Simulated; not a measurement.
**BP (F-43m), ideal shear of a crystal plane**

Level of theory: DFT r2SCAN, scalar-relativistic, plane waves, PAW. Settings: plane waves to 500 eV, k-mesh 10×10×2 (Γ-centred), Gaussian smearing 0.05 eV. No spin polarisation. Energies are free energies at this smearing, counted from the undisturbed cell; pressure is positive in compression.

Zero of the scan (as given, not relaxed at this level; it stands at -0.2 GPa):

```
B P
1.0
     2.26900   -2.26900    0.00000
     2.26900    0.00000   -2.26900
     9.07600    9.07600    9.07600
B P
6 6
Direct
  0.66667 0.66667 0.06247
  0.00000 0.00000 0.89580
  0.33333 0.33333 0.22913
  0.66667 0.66667 0.56247
  0.00000 0.00000 0.39580
  0.33333 0.33333 0.72913
  0.66667 0.66667 0.43747
  0.00000 0.00000 0.27080
  0.33333 0.33333 0.60413
  0.66667 0.66667 0.93747
  0.00000 0.00000 0.77080
  0.33333 0.33333 0.10413
```

The cut lies on the cell's a–b face, a (1 -1 1) plane (indices in the standard cell, whose axes needn't be the Cartesian ones shown) of area 8.92 Å², between layers 1.97 Å apart. Vector c is tilted by f times 1·a + 0·b (length 3.209 Å) with the atoms' Cartesian places fixed: one unrelaxed fault a cell. The traction is dγ/du, the slope of γ against the slip u in Å. Some rows repeat others by symmetry and weren't run.

| f | γ (mJ/m²) | traction (GPa) |
| --- | --- | --- |
| 0.0000 | 0 | 0.0 |
| 0.1000 | 271 | 16.9 |
| 0.2000 | 1070 | 32.5 |
| 0.3000 | 2287 | 41.3 |
| 0.4000 | 3498 | 30.0 |
| 0.5000 | 3995 | 0.0 |
| 0.6000 | 3498 | -30.0 |
| 0.7000 | 2287 | -41.3 |
| 0.8000 | 1070 | -32.5 |
| 0.9000 | 271 | -16.9 |

Question: Read off the first barrier and the stress needed to climb it, and compare with Frenkel's sinusoid.

Answer: The first sampled maximum lies at f = 0.500, a slip of 1.60 Å, with γ ≈ 3995 mJ/m², which stands in for the unstable fault energy γ_us, and the steepest sampled slope before it is 41.3 GPa. A sinusoid γ = γ_us sin²(πu/λ) with its maximum there has λ = 3.21 Å and a largest slope πγ_us/λ = 39.1 GPa (1 mJ/m² per Å = 0.01 GPa). The stand-in is too high: the stress and forces give a traction of 11.6 GPa across the line at this point, so it is no saddle, and slip that bends off the line crosses lower.

Question: Is there a metastable fault on this line?

Answer: Apart from points where γ returns to about zero, no local minimum shows among the samples, so at this sampling the line offers no fault for a dislocation to split on; a fault can still lie off the line.

The cut is rigid; relaxing the faces lowers these energies and usually the stresses.

The gap closes along the scan, which can put kinks into the curve.

Cost: 6 runs of about 18 core-minutes in all, on Intel Xeon Processor @ 2.50GHz (Skylake/Cascade Lake) (shared hosts).